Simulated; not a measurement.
Clean, relaxed (001) surface of BN, space group P6_3/mmc (No. 194) (top face towards +c; atoms held fixed, by place in the list: 1, 2, 3, 4, 5, 6, 7, 8):

```xyz
24
Lattice="5.0129 0.0000 0.0000 -2.5064 4.3413 0.0000 0.0000 0.0000 23.6168" Properties=species:S:1:pos:R:3 pbc="T T T"
B     0.0000    1.4471    8.5000
B    -1.2532    3.6177    8.5000
B     2.5064    1.4471    8.5000
B     1.2532    3.6177    8.5000
N     1.2532    0.7235    8.5000
N     0.0000    2.8942    8.5000
N     3.7597    0.7235    8.5000
N     2.5064    2.8942    8.5000
B     1.2532    0.7235   11.8084
B     0.0000    2.8942   11.8084
B     3.7597    0.7235   11.8084
B     2.5064    2.8942   11.8084
N     0.0000    1.4471   11.8084
N    -1.2532    3.6177   11.8084
N     2.5064    1.4471   11.8084
N     1.2532    3.6177   11.8084
B     0.0000    1.4471   15.1168
B    -1.2532    3.6177   15.1168
B     2.5064    1.4471   15.1168
B     1.2532    3.6177   15.1168
N     1.2532    0.7235   15.1168
N     0.0000    2.8942   15.1168
N     3.7597    0.7235   15.1168
N     2.5064    2.8942   15.1168
```

Level of theory: DFT PBE+D3(BJ), scalar-relativistic, plane waves, PAW. Plane waves to 420 eV, a k mesh through Γ of 6×6×1 on the computed 24-atom cell and Gaussian smearing (0.05 eV); no spin polarisation. A dipole correction removes the field between periodic images along c.

The adsorption energy is E(slab + adsorbate) − E(slab) − E(free adsorbate, spin-polarised where open-shell). With the adsorbate the cell is lengthened along c to keep the vacuum.

Q: BH$_{3}$ is put at the top (N) at (0.83, 0.67) site, one adsorbate per 21.8 Å². What structure does it relax to?

A: E_ads = -0.58 eV. Contacts: B–N 1.84 Å. Bonds within the adsorbate: B–H 1.21 Å, B–H 1.21 Å, B–H 1.21 Å.

```
CELL_PARAMETERS angstrom
5.01288 0.00000 0.00000
-2.50644 4.34128 0.00000
0.00000 0.00000 25.82349
ATOMIC_POSITIONS crystal
B 0.16667 0.33333 0.32916
B 0.16667 0.83333 0.32916
B 0.66667 0.33333 0.32916
B 0.66667 0.83333 0.32916
N 0.33333 0.16667 0.32916
N 0.33333 0.66667 0.32916
N 0.83333 0.16667 0.32916
N 0.83333 0.66667 0.32916
B 0.33331 0.16669 0.45783
B 0.33331 0.66663 0.45783
B 0.83337 0.16669 0.45783
B 0.83333 0.66667 0.45760
N 0.16667 0.33333 0.45770
N 0.16660 0.83330 0.45779
N 0.66670 0.33340 0.45779
N 0.66670 0.83330 0.45779
B 0.16667 0.33333 0.58452
B 0.17147 0.83572 0.58719
B 0.66426 0.32853 0.58719
B 0.66428 0.83574 0.58719
N 0.33311 0.16687 0.58401
N 0.33313 0.66624 0.58401
N 0.83376 0.16689 0.58401
N 0.83333 0.66667 0.59098
B 0.83333 0.66667 0.66219
H 0.10465 0.80200 0.67268
H 0.69800 0.80264 0.67268
H 0.69736 0.39535 0.67268
```

Each end is the local minimum or symmetric point that its start leads to. The slab is only 6.6 Å thick, so the energies aren't converged with thickness.

Wall times, where recorded: PBE+D3(BJ) cell relaxation (4 atoms), 2.4 s on 4 threads; PBE+D3(BJ) relaxation (4 runs, 4 to 28 atoms), 9.8 s to 3.4 min each on 1 to 4 threads. They ran on various AMD EPYC, Arm Neoverse and Intel Xeon processors (where recorded). Launch command of the longest: `dft run input.yaml --threads 4 --pin off --max-ram 10240MiB --backend cpu --events-out ev --progress --plain --runs-dir out`. The times give a sense of scale, and aren't a controlled comparison. Some hosts were shared, and the program was a development build.
